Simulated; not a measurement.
**Calculated Al-27 NMR of the central transition for Al3NO3**

Cell: a computed structure from the Materials Project (it need not be an observed phase).

Space group Pnma (No. 62); a = 5.7101, b = 5.6618, c = 8.0683 Å.

| site | Wyckoff | site symmetry | x | y | z |
| --- | --- | --- | --- | --- | --- |
| Al1 | 4c | .m. | 0.0079 | 0.2500 | 0.6173 |
| Al3 | 4c | .m. | 0.7494 | 0.2500 | 0.2424 |
| Al5 | 4a | -1 | 0.0000 | 0.0000 | 0.0000 |
| N | 4c | .m. | 0.7738 | 0.2500 | 0.0083 |
| O17 | 8d | 1 | 0.0016 | 0.0132 | 0.2465 |
| O18 | 4c | .m. | 0.2410 | 0.2500 | 0.0126 |

One atom of each set is listed.

Computed with an electronic-structure code: DFT, PBE, plane waves and PAW, scalar-relativistic, 420 eV cutoff, Γ-centred 4×4×3 k-points, Fermi–Dirac smearing 0.02 eV.

Al-27 has I = 5/2 and Q = 146.6 mb (Pyykkö 2018); at 21.1 T its Larmor frequency is ν₀ = 234.3 MHz. Only the quadrupole interaction is simulated: positions count from each site's isotropic chemical shift, and J coupling is left out, as are shift anisotropy and dipolar coupling, which fast spinning averages.

The Al sites: Al1 (4 atoms; 1 N at 1.83 Å, 3 O at 1.85 Å); Al3 (4 atoms; 1 N at 1.89 Å, 5 O at 1.95–1.98 Å); Al5 (4 atoms; 2 N at 1.92 Å, 4 O at 1.98–1.99 Å).

Fitted components of the simulated spectrum:

```json
{"component": "A", "|C_Q| (MHz)": "9.29", "η": "0.04"}
{"component": "B", "|C_Q| (MHz)": "10.8", "η": "0.05"}
{"component": "C", "|C_Q| (MHz)": "18.4", "η": "0.09"}
```

Task: Which site most likely gives which component?

Result: By the calculation, A is Al3, B is Al1, C is Al5. At Al3 and Al1 V_zz points along its one bond to N (within 2°) in each case. Like point charges on the first shell alone (each adding as 1/d³) would give another order (Al1 < Al3 < Al5): the covalent part of each bond and the atoms beyond the first shell count as well.

A run of the calculation behind this (28 atoms in its input) needed 26 s on one thread of Intel Xeon Platinum 8488C (Sapphire Rapids). The command was `dft run input.yaml --threads 1 --pin off --max-ram 2560MiB --backend cpu --events-out ev --progress --plain --runs-dir out`. The host was shared, so the time is rough. The program was a development build.
